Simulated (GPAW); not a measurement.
PbO (Litharge):

```
Pb O
1.0
     3.99000    0.00000    0.00000
     0.00000    3.99000    0.00000
     0.00000    0.00000    5.01000
Pb O
2 2
Direct
  0.50000 0.00000 0.76000
  0.00000 0.50000 0.24000
  0.50000 0.50000 0.00000
  0.00000 0.00000 0.00000
```

Program: GPAW 26.7.0. Alike in all runs: no spin polarisation; cell as given; smearing fermi-dirac 0.05 eV.

**Question.** Order these runs on this cell by their pressure, lowest first.
A. level LDA; potentials or basis the program's PAW data sets (release 1.2.1) made for this functional, pw; k mesh 6 × 6 × 5; cutoff (eV) 600; maxiter 120; convergence default
B. level PBE; potentials or basis GPAW PAW data sets (gpaw-data 1.2.1), pw; k mesh 5 × 5 × 4; cutoff (eV) 650; maxiter 120; convergence default
C. level PBEsol; potentials or basis PAW data sets generated in the run's folder for this functional, pw; k mesh 5 × 5 × 4; cutoff (eV) 800; maxiter 150; band path GXMGZRAZ,XR,MA; band points 80

**Answer.** A (-6.6 GPa), C (-1.6 GPa), B (1.2 GPa).

Caveats: the cutoff is short for stress and forces, so pressures can be off by a GPa or more (some runs).

Time and hardware: 3 timed runs behind this (inputs of 4 atoms) needed 85 s to 3.4 min of wall time each, on one thread of Arm Neoverse V2 or Intel Xeon at 2.5 GHz (Skylake/Cascade Lake). The hosts were shared with other jobs, which can slow a run.
